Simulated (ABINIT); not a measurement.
CrB2:

```
Cr B
1.0
     2.97000    0.00000    0.00000
    -1.48500    2.57210    0.00000
     0.00000    0.00000    3.07000
Cr B
1 2
Direct
  0.00000 0.00000 0.00000
  0.66667 0.33333 0.50000
  0.33333 0.66667 0.50000
```

Base run:

```yaml
Program: ABINIT 10.8.3 (patched build)
Functional: LDA
Potentials_or_basis: PseudoDojo NC SR LDA v0.4.1 standard
Cutoff: 1088 eV
k_mesh: 12 × 12 × 10, shifted
Occupations: fermi-dirac, width 0.05 eV
Spin: collinear spin, ferromagnetic start
Starting_moments: "[3.0, 0.0, 0.0] μB"
```

Its results: net moment 1.07 μB per cell; site moments Cr +1.01; B -0.01 μB.

Task: The run is repeated on the same cell with these changes: k mesh from 12 × 12 × 10, shifted to 8 × 8 × 7. What comes out?

Result: Net moment 0.97 μB per cell; site moments Cr +0.92; B -0.01 μB.

Caveats: a cell with one magnetic atom can't hold antiferromagnetic order, which such compounds often take.

Time and hardware: of two timed runs behind this (inputs of 3 atoms), the shorter took 87 s of wall time and the longer 7.1 min, on one thread of Arm Neoverse V2. Of these: LDA single point, 87 s. The hosts were shared, so the times are rough.
